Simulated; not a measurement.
A first try at a supercell folding check of ZnAg, space group Pm-3m, using the DFT code, driven from Python.

`fold_znag.py`
```python
import dft as az
from ase import Atoms
from tabulate import tabulate

XC = "PBEsol"
OCCUPATIONS = "fixed"
MAX_ITERATIONS = 90

atoms = Atoms(
    ["Zn", "Ag"],
    scaled_positions=[
        (0.5, 0.5, 0.5),
        (0.0, 0.0, 0.0),
    ],
    cell=[
        (3.156, 0.0, 0.0),
        (0.0, 3.156, 0.0),
        (0.0, 0.0, 3.156),
    ],
    pbc=True,
)
znag = az.Crystal.from_ase(atoms)

mesh = (6, 6, 6)
rows = []
for repeats in [(1, 1, 1), (2, 1, 1)]:
    calculation = (
        znag.supercell(*repeats).calculation()
        .functional(XC)
        .basis(16 * az.Ha)
        .occupations(OCCUPATIONS)
        .scf(max_iterations=MAX_ITERATIONS)
        .kpoints(*(k // n for k, n in zip(mesh, repeats)))
    )
    rep = calculation.run().report
    n = len(rep["lattice"]["sites"])
    rows.append((repeats, n, rep["free_energy_ev"] / n, rep["fermi_energy_ev"], rep["n_kpoints"], rep["n_symmetry_ops"]))
print(tabulate(rows, headers=["repeats", "atoms", "F/atom eV", "Fermi level eV", "k-points", "symmetry operations"], floatfmt=".4f", tablefmt="plain"))
```

```console
$ python fold_znag.py
Traceback (most recent call last):
  File "fold_znag.py", line 35, in <module>
    rep = calculation.run().report
          ~~~~~~~~~~~~~~~^^
  ...
dft.RefusalError: inconsistent input (scf.occupations.method, magnetization): a σ = 0 step fill (method: fixed, or a smearing width below the step floor) cannot realise an odd electron count (31) without a locked total moment — the per-k integer fill puts the same N_el/2 bands in each spin channel; set magnetization.spin_polarized: true with magnetization.spin_locking.lock_magnetization: hard and an odd magnetization.initial_magnetization (the unpaired electron then fills one channel), or use a smearing method with a finite width, such as fermi_dirac
```
(Library frames cut from the traceback.)

Why does it end like this?

The fault: fixed occupations with an odd electron count and no spin, which leaves one band half filled. The correction:

```diff
--- before
+++ after
@@ -5,3 +5,3 @@
 XC = "PBEsol"
-OCCUPATIONS = "fixed"
+OCCUPATIONS = "cold"
 MAX_ITERATIONS = 90
```

With that change:

```console
$ python fold_znag.py
repeats      atoms    F/atom eV    Fermi level eV    k-points    symmetry operations
(1, 1, 1)        2   -5401.5993           14.8785          20                     48
(2, 1, 1)        4   -5401.5993           14.8785          20                     32
```

What to keep in mind:
- Total energies depend on the potentials; only differences at equal settings carry meaning.
- The mesh is modest for a metal, so energies can be off by several to tens of meV an atom and pressures by half a GPa or more; differences at equal mesh fare better.
- The starting cell is as deposited in a crystallographic database; the results hold for this polymorph, which needn't be the stable one.
- The count of operations in a supercell holds its pure translations too, and an uneven repeat can lower the point group.
- The whole script took 3 s on 1 thread of Arm Neoverse V2 (shared host), peak memory 0.41 GiB.

(Lines on the test bed's own set-up are left out of the output.)
